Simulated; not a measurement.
Set up this calculation, as the native input.

```
Task                : single point
Functional          : PBE
Potentials or basis : all-electron LAPW, scalar-relativistic
Cutoff              : 269 eV (chosen from the basis error)
Basis error allowed : 0.001 eV/atom
k mesh              : 7 × 7 × 6
Occupations         : fermi-dirac, width 0.05 eV
Spin                : no spin polarisation
Hubbard terms       : Ir d U = 5 eV, V d U = 5 eV
```

Crystal: VIr.

```xyz
2
Lattice="2.7697 0.0000 0.0000 0.0000 2.7697 0.0000 0.0000 0.0000 3.6510" Properties=species:S:1:pos:R:3 pbc="T T T"
Ir    0.0000    0.0000    0.0000
V     1.3849    1.3849    1.8255
```

One way to write it, as run:

input.yaml

```yaml
crystal:
  lattice:
    - [2.7697372619, 0.0, 0.0]
    - [0.0, 2.7697372619, 0.0]
    - [0.0, 0.0, 3.651]
  atoms:
    - { symbol: Ir, position: [0.0, 0.0, 0.0] }
    - { symbol: V, position: [0.5, 0.5, 0.5] }
kpoints:
  mp_grid: { grid: [7, 7, 6] }
scf:
  occupations: { method: fermi_dirac, width: 0.05 }
hamiltonian:
  xc: pbe
  pseudopotentials: { kind: all_electron, lapw: { basis_error: 0.001 } }
  hubbard:
    sites: [{ species: Ir, l: d, u_eff: 5 }, { species: V, l: d, u_eff: 5 }]
    double_counting: fll
    projectors: ortho-atomic
output:
  forces: true
  stress: true
  eigenvalues: true
```

Potentials or basis: all-electron LAPW, scalar-relativistic.

Launch:

```console
$ dft run input.yaml --threads 2 --pin off --max-ram 6144MiB --backend cpu --events-out ev --progress --plain --runs-dir out
```

Results of the run:

```
Pressure               : 8.8 GPa
Band gap on the k mesh : none (metal or under the smearing width)
```

Caveat: the k mesh is thin for a metal, which can move the energy by tens of meV per atom; U is the effective U less J, on atomic orbitals that reach past the spheres; U without spin polarisation on a metal has little footing; the U is typed as a test and isn't derived for this compound.

It took 15 s on 2 threads of Arm Neoverse V2, on a shared host, peak memory 0.38 GiB.
